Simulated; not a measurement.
Na4Ti5O12: which input changes reach the field gradients?

Cell: a computed structure from the Materials Project (it need not be an observed phase).

Space group P-3 (No. 147); a = 5.3154, c = 9.5436 Å, γ = 120.00°.

```
site  Wyckoff  site symmetry       x       y       z
 Na1       2d            3..  0.6667  0.3333  0.4005
 Na3       2c            3..  0.0000  0.0000  0.8099
 Ti5       2d            3..  0.3333  0.6667  0.9720
 Ti6       1b           -3..  0.0000  0.0000  0.5000
 Ti7       2d            3..  0.3333  0.6667  0.2823
 O10       6g              1  0.4275  0.0166  0.8778
 O13       6g              1  0.7632  0.0953  0.6213
```

One atom of each set is listed.

Reference run. All values are calculated (DFT, PBE, plane waves and PAW, scalar-relativistic, 420 eV cutoff, Γ-centred 5×5×3 k-points, Fermi–Dirac smearing 0.02 eV), not measured.

It gives V_zz (10²¹ V/m²) O13 1.80 (η 0.11), Na1 1.37 (η 0.00), Ti6 -1.08 (η 0.00), among others. Each of these runs changes the input as listed (caps on SCF iterations aside):

A. hamiltonian.hubbard: not typed → {sites: [{species: Ti, l: d, u_eff: -5.0}]}
B. magnetization: not typed → {spin_polarized: true}; hamiltonian.pseudopotentials: {kind: paw} → {kind: nc}

**Question.** How does each run end, and how far do the gradients move?

**Answer.** 

```json
{"run": "A", "O13 V_zz (η)": "0.87 (0.47)", "Na1 V_zz (η)": "1.28 (0.00)", "Ti6 V_zz (η)": "-1.08 (0.00)", "largest change of a gradient tensor, all atoms": "1.27", "note": "converged"}
{"run": "B", "O13 V_zz (η)": "–", "Na1 V_zz (η)": "–", "Ti6 V_zz (η)": "–", "largest change of a gradient tensor, all atoms": "–", "note": "refused: output.efg without hamiltonian.pseudopotentials.kind: paw|paw_fr|all_electron or hamiltonian.pseudopotentials.kind: all_electron — the all-electron EFG reconstruction …"}
```

Run A moves a gradient tensor by up to 1.27, on O13 (V_zz from 1.80 to 0.87). Run A holds a negative U, so its numbers aren't properties of the crystal.
